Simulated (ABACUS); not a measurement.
# SbAs under changes of volume

One of the cells (25.347 Å³/atom); the others are scaled copies at fixed shape and fractional positions:

```
Sb As
1.0
     2.01275    1.16206    3.61233
    -2.01275    1.16206    3.61233
     0.00000   -2.32412    3.61233
Sb As
1 1
Direct
  0.50000 0.50000 0.50000
  0.00000 0.00000 0.00000
```

Measurements of this composition are mostly on another form, of space group No. 160.

```yaml
Program: ABACUS 3.10.1
Functional: PBE
Potentials_or_basis: PseudoDojo NC SR 0.4.1 PBE standard
Cutoff: 1143 eV
Density_cutoff: 4572 eV
Basis: plane waves
k_mesh: 8 × 8 × 8
Occupations: fermi-dirac, width 0.05 eV
Spin: no spin polarisation
```

| volume (Å³/atom) | energy over the lowest point (meV/atom) | pressure (GPa) |
| --- | --- | --- |
| 23.826 | 10.17 | 3.2 |
| 24.333 | 2.61 | 1.6 |
| 24.840 | 0.00 | 0.1 |
| 25.347 | 1.77 | -1.2 |
| 25.854 | 7.43 | -2.3 |
| 26.361 | ? | ? |
| 26.868 | 28.70 | -4.3 |

Problem. What does the run at 26.361 Å³/atom give?

Solution. Energy over the lowest point 16.53 meV/atom; pressure -3.4 GPa.

Worked out: A Birch-Murnaghan fit of order 3 (a polynomial in V^(-2/3)) to the other rows has its minimum at 24.88 Å³/atom with B0 = V·E''(V) = 67 GPa and B' = 4.9 at fixed shape and positions, which overstates the stiffness. It gives 16.54 meV/atom at 26.361 Å³/atom, against the run's 16.53, and -dE/dV = -3.4 GPa, against -3.4.

Energies are extrapolated to zero smearing.

Cost: 7 timed runs behind this (PBE equation of state; inputs of 2 atoms) took 37 to 56 s of wall time each (median 43 s), on 4 MPI ranks of Intel Xeon Platinum 8259CL (Skylake/Cascade Lake). Launch command: `OMP_NUM_THREADS=1 mpirun -np 4 abacus > log`. The hosts were shared with other jobs, which can slow a run.
